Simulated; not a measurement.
Single points with r2SCAN, PAW, spin-restricted, at the geometries given.

Task: Which of them gave these results: gap on the mesh 2.10 eV, pressure -5.0 GPa, largest force 0.00 eV/Å, largest positive Bader charge +2.32 e?
A.
BaTiO3 (500 eV, 3×6×6 mesh on the cell that ran, as a rule the primitive one, fermi-dirac 0.1 eV)
```cif
data_structure
_symmetry_space_group_name_H-M 'Pm-3m'
_symmetry_Int_Tables_number 221
_cell_length_a 4.0336
_cell_length_b 4.0336
_cell_length_c 4.0336
_cell_angle_alpha 90.000
_cell_angle_beta 90.000
_cell_angle_gamma 90.000
_cell_volume 65.63
loop_
_atom_site_label
_atom_site_type_symbol
_atom_site_symmetry_multiplicity
_atom_site_Wyckoff_symbol
_atom_site_fract_x
_atom_site_fract_y
_atom_site_fract_z
_atom_site_occupancy
Ba1 Ba 1 b 0.50000 0.50000 0.50000 1
Ti1 Ti 1 a 0.00000 0.00000 0.00000 1
O1 O 3 d 0.50000 0.00000 0.00000 1
```
B.
Te (500 eV, 6×6×7 mesh on the cell that ran, as a rule the primitive one, cold 0.1081 eV)
```cif
data_structure
_symmetry_space_group_name_H-M 'C2/m'
_symmetry_Int_Tables_number 12
_cell_length_a 8.4486
_cell_length_b 4.7314
_cell_length_c 3.9503
_cell_angle_alpha 90.000
_cell_angle_beta 91.888
_cell_angle_gamma 90.000
_cell_volume 157.82
loop_
_atom_site_label
_atom_site_type_symbol
_atom_site_symmetry_multiplicity
_atom_site_Wyckoff_symbol
_atom_site_fract_x
_atom_site_fract_y
_atom_site_fract_z
_atom_site_occupancy
Te1 Te 4 i 0.17600 0.50000 0.67500 1
Te2 Te 2 a 0.00000 0.00000 0.00000 1
```
C.
LaSi2Ir3 (500 eV, 7×7×10 mesh on the cell that ran, as a rule the primitive one, fermi-dirac 0.1 eV)
Space group P6/mmm (No. 191). a = 6.091 Å, b = 6.091 Å, c = 3.267 Å, α = 90.00°, β = 90.00°, γ = 120.00°
```json
{"atom": "Si", "site": "2c", "symmetry": "-6m2", "x": "0.3333", "y": "0.6667", "z": "0.0000"}
{"atom": "Ir", "site": "3g", "symmetry": "mmm", "x": "0.5000", "y": "0.0000", "z": "0.5000"}
{"atom": "La", "site": "1a", "symmetry": "6/mmm", "x": "0.0000", "y": "0.0000", "z": "0.0000"}
```

Result: A. The others gave Te: no gap, 10.1 GPa; LaSi2Ir3: no gap, -2.3 GPa.

Origins: Te, a database entry at a rescaled volume; BaTiO3, a database entry at a rescaled volume; LaSi2Ir3, a known structure type with other elements, at an estimated volume. Caveats for one or more cells: atoms or cell far from equilibrium.

Cost: 3 timed runs behind this (inputs of 3 to 10 atoms) needed 43 s to 1.9 min of wall time each, on one thread (processor not recorded). The program was a development build.
